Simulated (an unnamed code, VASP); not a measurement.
Two plane-wave programs on SrO

File INCAR:

```
SYSTEM = SrO
PREC     = Accurate       ! precision mode
ENCUT    = 520            ! plane-wave cutoff, eV
EDIFF    = 1E-6           ! SCF threshold, eV
ISMEAR   = 0              ! smearing method
SIGMA    = 0.02           ! smearing width, eV
LREAL    = .False.        ! projectors in reciprocal space
LASPH    = .True.         ! aspherical terms in the spheres
NELM     = 100            ! most SCF steps
ALGO     = Normal         ! electronic algorithm
ISIF     = 2              ! what is computed and relaxed
LWAVE    = .False.        ! write WAVECAR
LCHARG   = .False.        ! write CHGCAR
GGA      = PE             ! functional
NBANDS   = 15             ! bands
```

Contents of KPOINTS:

```
regular mesh
0
Gamma
  8 8 8
  0 0 0
```

File POSCAR:

```
SrO
1.0
    3.5811785955      0.0000000000      0.0000000000
    0.0000000000      3.5811785955      0.0000000000
    0.0000000000      0.0000000000      3.5811785955
Sr O
1 1
Direct
    0.0000000000      0.0000000000      0.0000000000
    0.5000000000      0.5000000000      0.5000000000
```

Input for the unnamed code:

```yaml
crystal:
  lattice:
    - [3.5811785955, 0.0, 0.0]
    - [0.0, 3.5811785955, 0.0]
    - [0.0, 0.0, 3.5811785955]
  atoms:
    - { symbol: Sr, position: [0.0, 0.0, 0.0] }
    - { symbol: O, position: [0.5, 0.5, 0.5] }
basis:
  ecutwfc: 420
kpoints:
  mp_grid: { grid: [8, 8, 8] }
hamiltonian:
  xc: pbe
scf:
  occupations: { method: gaussian, width: 0.02 }
output:
  forces: true
  stress: true
  eigenvalues: true
```

Alike in both runs: task single point; functional PBE; k mesh 8 × 8 × 8; occupations gaussian, width 0.02 eV; no spin polarisation.

|  | VASP | unnamed code |
| --- | --- | --- |
| version | VASP 6.6.1 | unnamed code |
| potentials or method | VASP PAW PBE potentials, release 64 (Sr_sv, O) | scalar-relativistic, plane waves, PAW |
| plane-wave cutoff (eV) | 520 | 420 |
| valence electrons in the cell | 16 | 16 |

```tsv
	VASP	unnamed code	unnamed code less VASP
gap on the k mesh at the Fermi level (eV)	1.36	1.36	+0.002
least direct gap on the mesh (eV)	1.52	1.52	0.000
pressure (GPa)	-14.5	-14.6	-0.11
```

With one functional, cell and mesh, what is left measures potentials, basis and numerics.

A k mesh can miss the band edges.

Cost of the runs:

|  | unnamed code | VASP |
| --- | --- | --- |
| wall time | 1.8 s | not given |
| run on | 1 thread | 1 core |
| processor | not recorded | Intel Xeon Platinum 8488C (Sapphire Rapids) |
| launch command | `dft run input.yaml --threads 1 --pin off --max-ram 1331MiB --backend cpu --events-out ev --progress --plain --runs-dir out` | `mpirun -np 1 vasp_std > vasp.out` |

Each time is that of a single run on a host shared with other jobs, which can slow it. A time includes anything else that the run computed. The unnamed code was a development build. These times show the scale of the cost.
